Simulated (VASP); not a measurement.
**Li2S: single point with PBE**

Crystal: Li2S.

```
Li S
1.0
     0.00000    2.85400    2.85400
     2.85400    0.00000    2.85400
     2.85400    2.85400    0.00000
Li S
2 1
Direct
  0.25000 0.25000 0.25000
  0.75000 0.75000 0.75000
  0.00000 0.00000 0.00000
```

| Property | Result |
| --- | --- |
| Program | VASP 6.6.1 |
| Task | single point |
| Functional | PBE |
| Potentials or basis | VASP PAW PBE potentials, release 64 (Li_sv, S) |
| Cutoff | 520 eV |
| k mesh | 6 × 6 × 6 |
| Occupations | gaussian, width 0.1 eV |
| Spin | no spin polarisation |

| Quantity | Value |
| --- | --- |
| Band gap on the k mesh | 3.39 eV, indirect (least direct gap 4.25 eV) |

Levels at points of the mesh, in eV from the valence-band top:
| k point | band 4 | band 5 | band 6 | band 7 | band 8 | band 9 |
| --- | --- | --- | --- | --- | --- | --- |
| (0.00, 0.00, 0.00) | 0.00 | 0.00 | 0.00 | 4.25 | 6.23 | 6.23 |
| (0.50, 0.00, 0.00) | -2.85 | -0.50 | -0.50 | 6.09 | 6.57 | 6.57 |
| (0.50, 0.50, 0.00) | -2.15 | -1.41 | -1.41 | 3.39 | 7.08 | 11.05 |

Wall time 20 s on 1 thread of Intel(R) Xeon(R) Platinum 8175M CPU @ 2.50GHz (Skylake/Cascade Lake), with other jobs on the host, peak memory 0.15 GiB.

 As with any semilocal functional, this PBE gap is likely too small.
